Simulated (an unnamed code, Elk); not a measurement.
Deforming GaP

```
Ga P
1.0
     0.00000    2.72525    2.72525
     2.72525    0.00000    2.72525
     2.72525    2.72525    0.00000
Ga P
1 1
Direct
  0.00000 0.00000 0.00000
  0.75000 0.75000 0.75000
```

Atoms are numbered in the order listed.

The cell is COD entry 9008846, as deposited and not checked against the literature; nothing was relaxed.

Computed with Elk 11.2.3 with local patches, DFT, PBE, all-electron APW+lo, Dirac cores, scalar-relativistic bands.

The runs use a Γ-centred 10×10×10 k mesh, Fermi–Dirac smearing of 0.0272 eV, R·Kmax = 8 on the mean sphere radius, lmax = 10, no spin polarisation; local orbitals for empty d or f shells were added to the species files; the unnamed code's LAPW agrees with Elk's plain run of this crystal within 0.15 eV in the gap (where the two part, Elk's levels and gaps are left out).

Semilocal functionals give too small gaps.

x, y and z are the Cartesian axes of the cell as listed; fractional coordinates follow a strain, and an engineering shear is twice the off-diagonal strain component.

Vzz stands for the principal value of largest size of the field-gradient tensor, whatever its axis.

With x and y strained by -3 %, z held: Vzz in 10²¹ V/m²: Ga1 0 → -0.57 (η = 0.00), P2 0 → 0.41 (η = 0.00); gap on the k mesh 1.61 → 1.34 eV.

Task: With this change (equal xy, yz and zx engineering shear strains of -3 %), what becomes of the field gradients and gap?

Result: Vzz in 10²¹ V/m²: Ga1 0 → -2.81 (η = 0.00), P2 0 → -1.16 (η = 0.00); gap on the k mesh 1.61 → 1.24 eV.

With equal xy, yz and zx engineering shear strains of -1 %: Vzz in 10²¹ V/m²: Ga1 0 → -0.93 (η = 0.00), P2 0 → -0.38 (η = 0.00); gap on the k mesh 1.61 → 1.52 eV.

With equal xy, yz and zx engineering shear strains of +2 %: Vzz in 10²¹ V/m²: Ga1 0 → 1.83 (η = 0.00), P2 0 → 0.75 (η = 0.00); gap on the k mesh 1.61 → 1.55 eV.

Task: With this change (equal xy, yz and zx engineering shear strains of -2 %), what becomes of the field gradients and gap?

Result: Vzz in 10²¹ V/m²: Ga1 0 → -1.87 (η = 0.00), P2 0 → -0.77 (η = 0.00); gap on the k mesh 1.61 → 1.38 eV.

Task: With this change (equal xy, yz and zx engineering shear strains of +3 %), what becomes of the field gradients and gap?

Result: Vzz in 10²¹ V/m²: Ga1 0 → 2.73 (η = 0.00), P2 0 → 1.11 (η = 0.00); gap on the k mesh 1.61 → 1.48 eV.

Wall time of the runs with 2 atoms in the input: unnamed code, 25 s. They ran on one thread of Arm Neoverse N1 or Arm Neoverse V1 (where recorded). Each time covers all that its run computed. Some hosts were shared, and the unnamed code was a development build.
